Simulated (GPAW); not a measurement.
# ZnSe (Stilleite) (F-43m) in GPAW: further runs, part 2 of 2

GPAW 26.7.0.

### 5 Relaxation of cell and atoms, revPBE+D4

run.py

```python
from ase.calculators.mixing import SumCalculator
from ase.filters import FrechetCellFilter
from ase.io import read, write
from ase.optimize import FIRE
from dftd4.ase import DFTD4
from gpaw import GPAW, PW

atoms = read('POSCAR')

calc = GPAW(mode=PW(600),
            xc='revPBE',
            kpts={'size': (8, 8, 8), 'gamma': True},
            occupations={'name': 'fermi-dirac', 'width': 0.05},
            nbands=18,
            convergence={'density': 1e-05, 'forces': 0.0001},
            maxiter=150,
            txt='gpaw.txt')
atoms.calc = SumCalculator([calc, DFTD4(method='revpbe')])
opt = FIRE(FrechetCellFilter(atoms), trajectory='relax.traj', logfile='-')
done = opt.run(fmax=0.01, steps=40)
calc.write('gs.gpw')
write('result.traj', atoms)
print('Converged:', done)
print('Cell:', atoms.cell.cellpar().round(4))
print('Volume:', round(atoms.get_volume(), 4))
print(atoms.get_scaled_positions().round(5))
```

POSCAR

```
ZnSe
1.0
    0.0000000000      2.8338000000      2.8338000000
    2.8338000000      0.0000000000      2.8338000000
    2.8338000000      2.8338000000      0.0000000000
Se Zn
1 1
Direct
    0.7500000000      0.7500000000      0.7500000000
    0.0000000000      0.0000000000      0.0000000000
```

Potentials or basis: the program's PAW data sets (release 1.2.1) made for this functional, pw.

The run is started by

```
OMP_NUM_THREADS=1 python run.py
```

gpaw.txt:

```text
__  _  _
 | _ |_)|_||  |
 |__||  | ||/\| - 26.7.0

Input parameters:
  mode=PW(ecut=600.0),
  convergence={'density': 1e-05, 'forces': 0.0001},
  kpts=MonkhorstPack(size=(8, 8, 8), gamma=True),
  maxiter=150,
  nbands=18,
  occupations=Occupations(name='fermi-dirac', width=0.05),
  xc=XC(name='revPBE')

Diagonalizing LCAO Hamiltonian
Converting LCAO to pw mode

                    Se

       Zn

Atoms  # Å, Bohr magnetons
|   | symbol |        x |        y |        z |    initial magnetic moments |
|---|--------|----------|----------|----------|-----------------------------|
| 0 |     Se | 4.250700 | 4.250700 | 4.250700 | ( 0.0000,  0.0000,  0.0000) |
| 1 |     Zn | 0.000000 | 0.000000 | 0.000000 | ( 0.0000,  0.0000,  0.0000) |

Unit cell  # Å
| periodic |        x |        y |        z |  lengths |    angles |
|----------|----------|----------|----------|----------|-----------|
|      yes | 0.000000 | 2.833800 | 2.833800 | 4.007598 | 60.000000 |
|      yes | 2.833800 | 0.000000 | 2.833800 | 4.007598 | 60.000000 |
|      yes | 2.833800 | 2.833800 | 0.000000 | 4.007598 | 60.000000 |

Number of symmetries: 24
Symmetry operations  # r_c * U_cc + t_c -> r_c
|    | kind |            matrix            |
|----|------|------------------------------|
|  0 |  E   |  1, 0, 0,  0, 1, 0,  0, 0, 1 |
|  1 |  σ   |  1, 0, 0,  0, 0, 1,  0, 1, 0 |
|  2 |  σ   |  1, 0,-1,  0, 1,-1,  0, 0,-1 |
|  3 |  C3  |  1, 0,-1,  0, 0,-1,  0, 1,-1 |
|  4 |  C3  |  1,-1, 0,  0,-1, 1,  0,-1, 0 |
|  5 |  σ   |  1,-1, 0,  0,-1, 0,  0,-1, 1 |
|  6 |  σ   |  0, 1, 0,  1, 0, 0,  0, 0, 1 |
|  7 |  C3  |  0, 1, 0,  0, 0, 1,  1, 0, 0 |
|  8 |  C2  |  0, 1,-1,  1, 0,-1,  0, 0,-1 |
|  9 |  S4  |  0, 1,-1,  0, 0,-1,  1, 0,-1 |
| 10 |  C3  |  0, 0, 1,  1, 0, 0,  0, 1, 0 |
| 11 |  σ   |  0, 0, 1,  0, 1, 0,  1, 0, 0 |
| 12 |  S4  |  0, 0,-1,  1, 0,-1,  0, 1,-1 |
| 13 |  C3  |  0, 0,-1,  0, 1,-1,  1, 0,-1 |
| 14 |  S4  |  0,-1, 1,  1,-1, 0,  0,-1, 0 |
| 15 |  C2  |  0,-1, 1,  0,-1, 0,  1,-1, 0 |
| 16 |  C3  |  0,-1, 0,  1,-1, 0,  0,-1, 1 |
[... 201 lines left out ...]
Stress tensor  # eV/Ang^3
|         x |         y |         z |
|-----------|-----------|-----------|
| -0.024010 |  0.000000 |  0.000000 |
|  0.000000 | -0.024010 |  0.000000 |
|  0.000000 |  0.000000 | -0.024010 |

Forces  # eV/Ang
|        x |       y |        z |
|----------|---------|----------|
|  0.00000 | 0.00000 |  0.00000 |  # Se   0
| -0.00000 | 0.00000 | -0.00000 |  # Zn   1

Diagonalizing LCAO Hamiltonian
Converting LCAO to pw mode

                    Se

       Zn

Atoms  # Å, Bohr magnetons
|   | symbol |         x |         y |         z |    initial magnetic moments |
|---|--------|-----------|-----------|-----------|-----------------------------|
| 0 |     Se |  4.248663 |  4.248663 |  4.248663 | ( 0.0000,  0.0000,  0.0000) |
| 1 |     Zn | -0.000000 | -0.000000 | -0.000000 | ( 0.0000,  0.0000,  0.0000) |
[... 919 lines left out ...]
Forces  # eV/Ang
|        x |        y |        z |
|----------|----------|----------|
|  0.00000 |  0.00000 |  0.00000 |  # Se   0
| -0.00000 | -0.00000 | -0.00000 |  # Zn   1

# Writing to gs.gpw (mode='')
```

stdout:

```text
Step          Energy          fmax
FIRE:    0       -6.598792        0.095864
FIRE:    1       -6.599040        0.083298
FIRE:    2       -6.599412        0.059677
FIRE:    3       -6.599718        0.027912
FIRE:    4       -6.599777        0.007934
Converged: True
Cell: [ 3.992  3.992  3.992 60.    60.    60.   ]
Volume: 44.9834
[[0.75 0.75 0.75]
 [1.   1.   1.  ]]
```

What came out:

| Quantity | Value |
| --- | --- |
| Free energy | -6.5998 eV |
| Relaxed volume | 22.49 Å³/atom |
| Relaxed cell | a = 3.992 Å, b = 3.992 Å, c = 3.992 Å, α = 60.00°, β = 60.00°, γ = 60.00° |
| Space group after relaxing (to 0.05 Å) | F-43m (No. 216) |
| Energy gained by relaxing | 0.5 meV/atom |
| Ionic steps | 5 |
| Pressure after relaxing | 0.1 GPa |
| Band gap on the k mesh | 1.47 eV, direct |
| Dispersion energy per atom | -0.558 eV |

Step by step:
| step | energy change (eV) | largest force (eV/Å) | pressure (GPa) | volume (Å³) |
| --- | --- | --- | --- | --- |
| 1 | 0.0000 | 0.0000 | -0.67 | 45.51 |
| 2 | -0.0002 | 0.0000 | -0.59 | 45.45 |
| 3 | -0.0006 | 0.0000 | -0.42 | 45.33 |
| 4 | -0.0009 | 0.0000 | -0.20 | 45.16 |
| 5 | -0.0010 | 0.0000 | 0.06 | 44.98 |

Final structure:
```
Se Zn
1.0
     0.00000    2.82276    2.82276
     2.82276    0.00000    2.82276
     2.82276    2.82276    0.00000
Se Zn
1 1
Direct
  0.75000 0.75000 0.75000
  0.00000 0.00000 0.00000
```

Caveat: the real-space grid changes only in steps as the cell moves.

### 6 The runs side by side

| level | cell | optimizer | fmax | max steps | target pressure | gap on the mesh (eV) | pressure (GPa) | relaxed volume (Å³/atom) |
| --- | --- | --- | --- | --- | --- | --- | --- | --- |
| RPBE+D3(BJ) | relaxed | BFGS | 0.05 eV/Å | 100 | - | 1.81 | 0.0 | 20.89 |
| RPBE+D4 | relaxed to 2 GPa | FIRE | 0.02 eV/Å | 40 | 2 GPa | 1.63 | 2.1 | - |
| revPBE+D3(BJ) | relaxed | BFGS | 0.02 eV/Å | 40 | - | 1.50 | 0.0 | 22.31 |
| revPBE+D4 | relaxed | FIRE | 0.01 eV/Å | 40 | - | 1.47 | 0.1 | 22.49 |

Alike in all rows: task relaxation of cell and atoms; potentials or basis the program's PAW data sets (release 1.2.1) made for this functional, pw; no spin polarisation; k mesh 8 × 8 × 8; cutoff (eV) 600; smearing fermi-dirac 0.05 eV.

Caveats: the real-space grid changes only in steps as the cell moves.

Total energies depend on the potentials used, so only differences within one code and one set of settings carry meaning.
